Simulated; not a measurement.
Compressing CaBr2: a fit and a missing row

CaBr2, Pnnm, a = 6.346 Å, b = 6.746 Å, c = 4.209 Å. The structure is a COD entry; whether it is the stable form wasn't checked. The program: LDA, PAW, 420 eV, Γ-centred 4×4×6 mesh on 6 atoms, Gaussian smearing 0.02 eV; no spin polarisation. Shape and atoms are relaxed at each volume; pressure is positive in compression.

| V (Å³/atom) | P (GPa) |
| --- | --- |
| 26.427 | ? |
| 27.328 | 3.47 |
| 28.229 | 2.09 |
| 29.130 | 0.94 |
| 30.031 | -0.01 |
| 30.932 | -0.75 |
| 31.833 | -1.28 |
| 33.034 | -1.79 |

Task: Take V0 = 30.031 Å³/atom, count pressures from its P0 = -0.01 GPa, fit the third-order Birch–Murnaghan form to the other rows, and predict the missing pressure.

Result: With the Eulerian strain f = ½[(V0/V)^(2/3) − 1] and y = (P − P0)/[3f(1 + 2f)^(5/2)], the form is the line y = B0 + 1.5 B0 (B0′ − 4) f. Rows (f, y): 0.03245, 30.5; 0.02106, 30.0; 0.01026, 29.3; -0.00976, 26.5; -0.01905, 24.5; -0.03078, 22.6. Means f = 0.0006967, y = 27.233; Σ(Δf)² = 0.003004, ΣΔfΔy = 0.3873; the slope is their ratio. y = 27.14 + 128.9 f GPa, so B0 = 27.1 GPa and B0′ = 4 + 2 × (128.9)/(3 × 27.14) = 7.17. At V = 26.427, f = 0.04448, y = 32.87 and P = 5.42 GPa. The run gave 5.11 GPa, so the fit is 0.31 GPa too high, 4.5 % of the span of the series, against an rms of 0.04 GPa on the fitted rows. The row lies outside the fitted range. The points of y bend away from a line: a fourth-order term fitted to them gives P = 5.07 GPa at this row's volume (the line 5.42, the run 5.11).

Cost: 8 runs of about 7.5 core-minutes in all, on Arm Neoverse V1 (shared hosts).